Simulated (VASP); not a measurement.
# SnP (Fm-3m) in VASP: a series of runs

Runs on SnP. Level: PBEsol. Tasks: density of states, electric field gradients.

All numbers are computed with VASP 6.6.1; they aren't measurements. Logs are shortened: lines on timing, memory, paths and dates and some standing lists are left out, and cuts for length are marked.

## (1) The crystal as given

It takes space group Fm-3m (No. 225, cubic). Conventional cell: a = 5.559 Å, b = 5.559 Å, c = 5.559 Å, α = 90.00°, β = 90.00°, γ = 90.00°. Around Sn (site symmetry m-3m) lie 6 P at 2.78 Å. Around P (site symmetry m-3m) lie 6 Sn at 2.78 Å.

The cell comes from a database or a generator and needn't be the stable form of this composition.

## (2) Density of states, PBEsol

Input file POSCAR:

```
SnP
1.0
    0.0000000000      2.7793363473      2.7793363473
    2.7793363473      0.0000000000      2.7793363473
    2.7793363473      2.7793363473      0.0000000000
Sn P
1 1
Direct
    0.5000000000      0.5000000000      0.5000000000
    0.0000000000      0.0000000000      0.0000000000
```

Input file INCAR.step1:

```
SYSTEM = SnP
  ALGO = Fast
  EDIFF = 1E-6
  ENCUT = 520
  GGA = PS
  ISIF = 2
  ISMEAR = -1
  LASPH = .TRUE.
  LCHARG = .TRUE.
  LREAL = .FALSE.
  LWAVE = .FALSE.
  NBANDS = 16
  NELM = 100
  PREC = Accurate
  SIGMA = 0.05
```

Input file KPOINTS.step1:

```
k-points
0
G
  10 10 10
  0 0 0
```

Input file INCAR.step2:

```
SYSTEM = SnP
  ALGO = Fast
  EDIFF = 1E-6
  ENCUT = 520
  GGA = PS
  ICHARG = 11
  ISIF = 2
  ISMEAR = -5
  LASPH = .TRUE.
  LCHARG = .FALSE.
  LORBIT = 11
  LREAL = .FALSE.
  LWAVE = .FALSE.
  NBANDS = 16
  NEDOS = 2001
  NELM = 100
  PREC = Accurate
  SIGMA = 0.05
```

Input file KPOINTS.step2:

```
k-points
0
G
  15 15 15
  0 0 0
```

Potentials or basis: VASP PAW PBE potentials, release 64 (Sn_d, P).

The run is started by

```console
> cat potpaw_PBE.64/Sn_d/POTCAR potpaw_PBE.64/P/POTCAR > POTCAR
> cp INCAR.step1 INCAR
> cp KPOINTS.step1 KPOINTS
> mpirun -np 1 vasp_std > vasp.out
> cp INCAR.step2 INCAR
> cp KPOINTS.step2 KPOINTS
> mpirun -np 1 vasp_std > vasp.out
```

OUTCAR:

```text
SYSTEM = SnP
   EDIFF = 1E-6
   ENCUT = 520
   GGA = PS
   ICHARG = 11
   ISIF = 2
   ISMEAR = -5
   LASPH = .TRUE.
   LORBIT = 11
   LREAL = .FALSE.
   NELM = 100
   PREC = Accurate

 ion  position               nearest neighbor table
   1  0.500  0.500  0.500-   2 2.78   2 2.78   2 2.78   2 2.78   2 2.78   2 2.78
   2  0.000  0.000  0.000-   1 2.78   1 2.78   1 2.78   1 2.78   1 2.78   1 2.78

  LATTYP: Found a face centered cubic cell.
 ALAT       =     5.5586726946

  Lattice vectors:

 A1 = (   0.0000000000,   2.7793363473,   2.7793363473)
 A2 = (   2.7793363473,   0.0000000000,   2.7793363473)
 A3 = (   2.7793363473,   2.7793363473,   0.0000000000)

Analysis of symmetry for initial positions (statically):
=====================================================================
 Subroutine PRICEL returns:
 Original cell was already a primitive cell.

 Routine SETGRP: Setting up the symmetry group for a
 face centered cubic supercell.

 Subroutine GETGRP returns: Found 48 space group operations
 (whereof 48 operations were pure point group operations)
 out of a pool of 48 trial point group operations.

The static configuration has the point symmetry O_h .

Analysis of symmetry for dynamics (positions and initial velocities):
=====================================================================
 Subroutine PRICEL returns:
 Original cell was already a primitive cell.

 Routine SETGRP: Setting up the symmetry group for a
 face centered cubic supercell.

 Subroutine GETGRP returns: Found 48 space group operations
 (whereof 48 operations were pure point group operations)
 out of a pool of 48 trial point group operations.

The dynamic configuration has the point symmetry O_h .

 Subroutine INISYM returns: Found 48 space group operations
 (whereof 48 operations are pure point group operations),
 and found     1 'primitive' translations

----------------------------------------------------------------------------------------

                                     Primitive cell

  volume of cell :      42.9391

  direct lattice vectors                    reciprocal lattice vectors
     0.000000000  2.779336347  2.779336347    -0.179899061  0.179899061  0.179899061
     2.779336347  0.000000000  2.779336347     0.179899061 -0.179899061  0.179899061
     2.779336347  2.779336347  0.000000000     0.179899061  0.179899061 -0.179899061

  length of vectors
     3.930575157  3.930575157  3.930575157     0.311594314  0.311594314  0.311594314

  position of ions in fractional coordinates (direct lattice)
     0.500000000  0.500000000  0.500000000
     0.000000000  0.000000000  0.000000000

  ion indices of the primitive-cell ions
   primitive index   ion index
                 1           1
                 2           2

----------------------------------------------------------------------------------------

 KPOINTS: k-points

Automatic generation of k-mesh.
 Grid dimensions read from file:
 generate k-points for:   15   15   15

 Generating k-lattice:

  Cartesian coordinates                     Fractional coordinates (reciprocal lattice)
    -0.011993271  0.011993271  0.011993271     0.066666667  0.000000000  0.000000000
     0.011993271 -0.011993271  0.011993271     0.000000000  0.066666667  0.000000000
     0.011993271  0.011993271 -0.011993271     0.000000000  0.000000000  0.066666667

  Length of vectors
     0.020772954  0.020772954  0.020772954

  Shift w.r.t. Gamma in fractional coordinates (k-lattice)
     0.000000000  0.000000000  0.000000000

 TETIRR: Found    484 inequivalent tetrahedra from    20250

 Subroutine IBZKPT returns following result:
 ===========================================

 Found    120 irreducible k-points:

 Following reciprocal coordinates:
            Coordinates               Weight
  0.000000  0.000000  0.000000      1.000000
  0.066667  0.000000  0.000000      8.000000
  0.133333  0.000000  0.000000      8.000000
  0.200000  0.000000  0.000000      8.000000
  0.266667  0.000000  0.000000      8.000000
  0.333333  0.000000  0.000000      8.000000
[... 16 lines left out ...]
  0.133333  0.133333  0.000000      6.000000
  0.200000  0.133333  0.000000     24.000000
 [... further k-points ...]
   k-points           NKPTS =    120   k-points in BZ     NKDIM =    120   number of bands    NBANDS=     16
   number of dos      NEDOS =   2001   number of ions     NIONS =      2
   total plane-waves  NPLWV =  27000
   dimension x,y,z NGX =    30 NGY =   30 NGZ =   30
   dimension x,y,z NGXF=    60 NGYF=   60 NGZF=   60
   ions per type =               1   1
   NGX,Y,Z   is equivalent  to a cutoff of  12.69, 12.69, 12.69 a.u.
   NGXF,Y,Z  is equivalent  to a cutoff of  25.38, 25.38, 25.38 a.u.
 SYSTEM =  SnP
   PREC   = accura    normal or accurate (medium, high low for compatibility)
   ISTART =      0    job   : 0-new  1-cont  2-samecut
   ICHARG =     11    charge: 1-file 2-atom 10-const
   ISPIN  =      1    spin polarized calculation?
   LNONCOLLINEAR =      F non collinear calculations
   LSORBIT =      F    spin-orbit coupling
   LASPH  =      T    aspherical Exc in radial PAW
   ENCUT  =  520.0 eV  38.22 Ry    6.18 a.u.   7.31  7.31  7.31*2*pi/ulx,y,z
   NELM   =    100;   NELMIN=  2; NELMDL=  0     # of ELM steps
   EDIFF  = 0.1E-05   stopping-criterion for ELM
   LREAL  =      F    real-space projection
   EDIFFG = 0.1E-04   stopping-criterion for IOM
   NSW    =      0    number of steps for IOM
   IBRION =     -1    ionic relax: 0-MD 1-quasi-New 2-CG
   NFREE  =      0    steps in history (QN), initial steepest desc. (CG)
   ISIF   =      2    stress and relaxation
   ISYM   =      2    0-nonsym 1-usesym 2-fastsym
   POTIM  = 0.5000    time-step for ionic-motion
   TEBEG  =    0.0;   TEEND  =   0.0 temperature during run
   PSTRESS=    0.0 pullay stress
   NELECT =      19.0000    total number of electrons
   NUPDOWN=      -1.0000    fix difference up-down
   EMIN   =  10.00;   EMAX   =-10.00  energy-range for DOS
   EFERMI =   0.00;   METHOD = LEGACY
   ISMEAR =    -5;   SIGMA  =   0.05  broadening in eV -4-tet -1-fermi 0-gaus
   EFERMI_NEDOS =   21; number of points for ismear=-14 and -15
   IALGO  =     68    algorithm
   IMIX   =      4    mixing-type and parameters
     AMIX     =   0.40;   BMIX     =  1.00
     AMIX_MAG =   1.60;   BMIX_MAG =  1.00
  volume/ion in A,a.u.               =      21.47       144.88
  Fermi-wavevector in a.u.,A,eV,Ry     =   1.247503  2.357439 21.174253  1.556264
  Thomas-Fermi vector in A             =   2.381632
   LORBIT       =     11    0 simple, 1 ext, 2 COOP (PROOUT), +10 PAW based schemes
   GGA     = PS    functional components
   LHFCALC =     F    Hartree Fock is set to
   AEXX    =    0.0000 exact exchange contribution
   IVDW    =     0    specifies the selected vdW correction
   LEPSILON=     F    determine dielectric tensor
   LRPA    =     F    only Hartree local field effects (RPA)
 non-spin polarized calculation
 RMM-DIIS sequential band-by-band and
 Fermi weights with tetrahedron method with Bloechl corrections
  energy-cutoff  :      520.00
  volume of cell :       42.94
 maximum number of plane-waves:      1185
 NGX is ok and might be reduce to    30

 number of electron      19.0000006 magnetization

 Free energy of the ion-electron system (eV)
  ---------------------------------------------------
  ext. energy  EPLUGINS =         0.00000000
  ---------------------------------------------------
  free energy    TOTEN  =       -10.13440734 eV

  energy without entropy =      -10.13440734  energy(sigma->0) =      -10.13440734

 E-fermi :   7.9920     XC(G=0): -10.6463

 val. band max:        7.9998373541   @ k =  -0.4000   0.3333   0.1333
 cond. band min:       7.9669175934   @ k =  -0.4667   0.1333   0.0000
 fundamental gap:     -0.0329197608
 Fermi energy:         7.9920231325

 k-point     1 :       0.0000    0.0000    0.0000
  band No.  band energies     occupation
      1     -13.5102      2.00000
      2     -13.5102      2.00000
      3     -13.4977      2.00000
      4     -13.4977      2.00000
      5     -13.4977      2.00000
      6      -5.2201      2.00000
[... 8 lines left out ...]
     15      13.9105      0.00000
     16      13.9105      0.00000

 k-point     2 :       0.0667    0.0000    0.0000
  band No.  band energies     occupation
      1     -13.5106      2.00000
      2     -13.5106      2.00000
      3     -13.4975      2.00000
      4     -13.4966      2.00000
      5     -13.4966      2.00000
      6      -5.1616      2.00000
[... 8 lines left out ...]
     15      13.9262      0.00000
     16      14.1474      0.00000

 k-point     3 :       0.1333    0.0000    0.0000
  band No.  band energies     occupation
      1     -13.5122      2.00000
      2     -13.5122      2.00000
      3     -13.4969      2.00000
      4     -13.4931      2.00000
      5     -13.4931      2.00000
      6      -4.9867      2.00000
[... 8 lines left out ...]
     15      14.2397      0.00000
     16      14.2397      0.00000

 k-point     4 :       0.2000    0.0000    0.0000
  band No.  band energies     occupation
      1     -13.5151      2.00000
      2     -13.5151      2.00000
      3     -13.4960      2.00000
      4     -13.4874      2.00000
      5     -13.4874      2.00000
      6      -4.6983      2.00000
[... 8 lines left out ...]
     15      14.7647      0.00000
     16      14.7647      0.00000
[... 324 lines left out ...]
 k-point    22 :      -0.0667    0.0667    0.0000
  band No.  band energies     occupation
      1     -13.5123      2.00000
      2     -13.5105      2.00000
      3     -13.4976      2.00000
      4     -13.4955      2.00000
      5     -13.4936      2.00000
      6      -5.0642      2.00000
[... 8 lines left out ...]
     15      14.4572      0.00000
     16      14.5315      0.00000

 k-point    23 :       0.1333    0.1333    0.0000
  band No.  band energies     occupation
      1     -13.5175      2.00000
      2     -13.5070      2.00000
      3     -13.5008      2.00000
      4     -13.4903      2.00000
      5     -13.4903      2.00000
      6      -4.9083      2.00000
[... 8 lines left out ...]
     15      15.5299      0.00000
     16      15.5299      0.00000

 k-point    24 :       0.2000    0.1333    0.0000
  band No.  band energies     occupation
      1     -13.5214      2.00000
      2     -13.5067      2.00000
      3     -13.5015      2.00000
      4     -13.4865      2.00000
      5     -13.4855      2.00000
      6      -4.6959      2.00000
[... 8 lines left out ...]
     15      15.8656      0.00000
     16      15.9455      0.00000

 [... further k-points ...]
[... 5 lines left out ...]
  --------------------------------------------------------------------------------------
  -------------------------------------------------------------------------------------
  Total       -0.3900147     -0.3900147     -0.3900147     -0.0000000      0.0000000     -0.0000000
  in kB      -14.5525210    -14.5525210    -14.5525210     -0.0000000      0.0000000     -0.0000000
  external PRESSURE =     -14.5525210 kB  Pullay stress =       0.0000000 kB

 VOLUME and BASIS-vectors are now :
 -----------------------------------------------------------------------------
  energy-cutoff  :      520.00
  volume of cell :       42.94
      direct lattice vectors                 reciprocal lattice vectors
     0.000000000  2.779336347  2.779336347    -0.179899061  0.179899061  0.179899061
     2.779336347  0.000000000  2.779336347     0.179899061 -0.179899061  0.179899061
     2.779336347  2.779336347  0.000000000     0.179899061  0.179899061 -0.179899061

 POSITION                                       TOTAL-FORCE (eV/Angst)
 -----------------------------------------------------------------------------------
      2.77934      2.77934      2.77934        -0.000000     -0.000000      0.000000
      0.00000      0.00000      0.00000         0.000000      0.000000     -0.000000
 -----------------------------------------------------------------------------------
    total drift:                                0.000000      0.000000      0.000000

  FREE ENERGIE OF THE ION-ELECTRON SYSTEM (eV)
  ---------------------------------------------------
  free  energy   TOTEN  =       -10.1344073350 eV

  energy  without entropy=      -10.1344073350  energy(sigma->0) =      -10.13440734

 total charge

# of ion       s       p       d       tot
------------------------------------------
    1        1.211   0.948  10.034  12.193
    2        1.072   1.365   0.000   2.437
--------------------------------------------------
tot          2.283   2.313  10.034  14.630
```

Wall time 88 s (1 thread of Intel Xeon Platinum 8259CL at 2.50GHz (Skylake/Cascade Lake), shared host); peak memory 0.21 GiB.

What came out:

| Property | Result |
| --- | --- |
| Valence electrons inside the program's atomic spheres | Sn 12.19; P 2.44 |

Levels at points of the mesh, in eV from the Fermi level:
```tsv
k point	band 6	band 7	band 8	band 9	band 10	band 11	band 12	band 13	band 14	band 15
(0.00, 0.00, 0.00)	-13.21	-1.83	-1.31	-1.31	-1.31	5.69	5.69	5.69	5.92	5.92
```

States per cell in windows of 1 eV (zero at the Fermi level; states under -8 eV left out):
| from (eV) | total | Sn1_p | P2_p | Sn1_s | Sn1_d | P2_s | P2_d |
| --- | --- | --- | --- | --- | --- | --- | --- |
| -8.0 | 0.83 | 0.02 | 0.06 | 0.37 | 0.00 | 0.05 | 0.00 |
| -7.0 | 0.57 | 0.02 | 0.05 | 0.20 | 0.00 | 0.07 | 0.00 |
| -6.0 | 0.54 | 0.07 | 0.07 | 0.09 | 0.00 | 0.05 | 0.00 |
| -5.0 | 0.69 | 0.12 | 0.12 | 0.05 | 0.01 | 0.02 | 0.00 |
| -4.0 | 1.12 | 0.20 | 0.24 | 0.04 | 0.02 | 0.02 | 0.00 |
| -3.0 | 1.18 | 0.19 | 0.30 | 0.04 | 0.03 | 0.02 | 0.00 |
| -2.0 | 1.21 | 0.15 | 0.35 | 0.05 | 0.04 | 0.02 | 0.00 |
| -1.0 | 0.60 | 0.09 | 0.13 | 0.07 | 0.02 | 0.01 | 0.00 |
| 0.0 | 0.86 | 0.13 | 0.17 | 0.12 | 0.03 | 0.03 | 0.00 |
| 1.0 | 0.56 | 0.17 | 0.05 | 0.03 | 0.01 | 0.03 | 0.00 |
| 2.0 | 1.16 | 0.36 | 0.10 | 0.03 | 0.03 | 0.06 | 0.00 |
| 3.0 | 1.24 | 0.22 | 0.16 | 0.05 | 0.06 | 0.03 | 0.00 |
| 4.0 | 1.50 | 0.25 | 0.25 | 0.05 | 0.07 | 0.02 | 0.00 |
| 5.0 | 1.13 | 0.20 | 0.22 | 0.03 | 0.05 | 0.01 | 0.00 |
| 6.0 | 1.20 | 0.23 | 0.19 | 0.02 | 0.07 | 0.01 | 0.00 |
| 7.0 | 1.39 | 0.29 | 0.18 | 0.02 | 0.10 | 0.01 | 0.00 |

Caveat: the PAW data sets were made with another functional, which shifts forces and pressure a little; tetrahedron occupations give inexact forces and stress in metals.

[end of part 1 of 2]
